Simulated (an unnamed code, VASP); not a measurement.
## One calculation of AlGaN2, two programs

```
Al Ga N
1.0
     3.17224    0.00000    0.00000
    -1.58612    2.74724    0.00000
     0.00000    0.00000    5.14269
Al Ga N
1 1 2
Cartesian
  0.0000 0.0000 5.1391
  1.5861 0.9157 2.5573
  1.5861 0.9157 0.5742
  0.0000 0.0000 3.2305
```

The cell comes from a database or a generator and needn't be the stable form of this composition.

Alike in both runs: functional PBE; k mesh 9 × 9 × 6; occupations gaussian, width 0.02 eV; no spin polarisation.

The unnamed code relaxed the structure, and its values are those at the end. VASP's run is a single point on that final structure, the one shown.

```csv
,VASP,unnamed code
version,VASP 6.6.1,unnamed code
potentials or method,"VASP PAW PBE potentials, release 64 (Al, Ga_d, N)","scalar-relativistic, plane waves, PAW"
plane-wave cutoff (eV),520,420
valence electrons in the cell,26,26
```

|  | VASP | unnamed code | unnamed code less VASP |
| --- | --- | --- | --- |
| gap on the k mesh at the Fermi level (eV) | 2.69 | 2.69 | -0.006 |
| least direct gap on the mesh (eV) | 2.69 | 2.69 | -0.006 |
| pressure (GPa) | -0.1 | 0.0 | +0.10 |
| rms of the force components (eV/Å) | 0.007 | 0.001 | -0.0064 |

PBE gaps usually lie below the measured ones, often by a third to a half.
